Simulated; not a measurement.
Input of a run:

input.yaml

```yaml
crystal:
  lattice:
    - [2.97, 0.0, 0.0]
    - [-1.485, 2.5720954492, 0.0]
    - [0.0, 0.0, 3.07]
  atoms:
    - { symbol: Cr, position: [0.0, 0.0, 0.0], spin: 1.5 }
    - { symbol: B, position: [0.6666666667, 0.3333333333, 0.5] }
    - { symbol: B, position: [0.3333333333, 0.6666666667, 0.5] }
hamiltonian:
  xc: pbe
  pseudopotentials: { kind: paw }
magnetization:
  spin_polarized: true
  initial_magnetization: 1.5
  spin_locking: { lock_magnetization: hard }
kpoints:
  mp_grid: { grid: [9, 9, 7] }
scf:
  occupations: { method: fermi_dirac, width: 0.05 }
  lower_state_search: "off"
output:
  forces: true
  stress: true
  eigenvalues: true
```

Potentials or basis: built-in PAW.

Launch:

```sh
$ dft run input.yaml --threads 2 --pin off --max-ram 5632MiB --backend cpu --events-out ev --progress --plain --runs-dir out
```

(1) What does it give for the pressure?

## Answers

(1) -2.4 GPa.

Caveat: the total moment is fixed, so each spin has its own Fermi level; a cell with one magnetic atom can't hold antiferromagnetic order, which such compounds often take; the thresholds are loose for stress.

Time and hardware: the PBE single point behind this (3 atoms in its input) took 1.7 s of wall time on 2 threads of Arm Neoverse V2, with a peak memory of 0.28 GiB. The host was shared, and the program was a development build.
